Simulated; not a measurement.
Crystal: MnO.

```
Mn O
1.0
     3.37170    0.00000    0.00000
    -1.68585    2.91998    0.00000
     0.00000    0.00000    5.38550
Mn O
2 2
Direct
  0.66667 0.33333 0.51096
  0.33333 0.66667 0.01096
  0.66667 0.33333 0.87547
  0.33333 0.66667 0.37547
```

Measurements of this composition are mostly on another form, of space group No. 225.

Base run:

| Item | Value |
| --- | --- |
| Program | unnamed code |
| Functional | PBE |
| Potentials or basis | built-in PAW |
| Cutoff | 420 eV (not typed: the program's choice for these potentials) |
| k mesh | 9 × 9 × 5 |
| Occupations | fermi-dirac, width 0.05 eV |
| Spin | no spin polarisation |

Its results: band gap on the k mesh none (metal or under the smearing width); pressure -29.1 GPa; largest force 0.305 eV/Å.

Problem. The run is repeated on the same cell with these changes: spin from no spin polarisation to collinear spin, antiferromagnetic start. What comes out?

Solution. Band gap on the k mesh none (metal or under the smearing width); pressure -0.4 GPa; net moment 0.00 μB per cell; site moments Mn +3.70, -3.70; O -0.08, +0.08 μB; largest force 0.083 eV/Å.

Caveats: semilocal functionals often make such compounds metallic where correlation or magnetic order opens a gap, which also shifts bond lengths; the pressure on the cell as given is tens of GPa (some runs).

Of two timed runs behind this (PBE single point; inputs of 4 atoms), the shorter took 2.3 s of wall time and the longer 8.2 s, on 2 threads of Arm Neoverse V2. Launch command: `dft run input.yaml --threads 2 --pin off --max-ram 5632MiB --backend cpu --events-out ev --progress --plain --runs-dir out`. The hosts were shared, and the program was a development build.
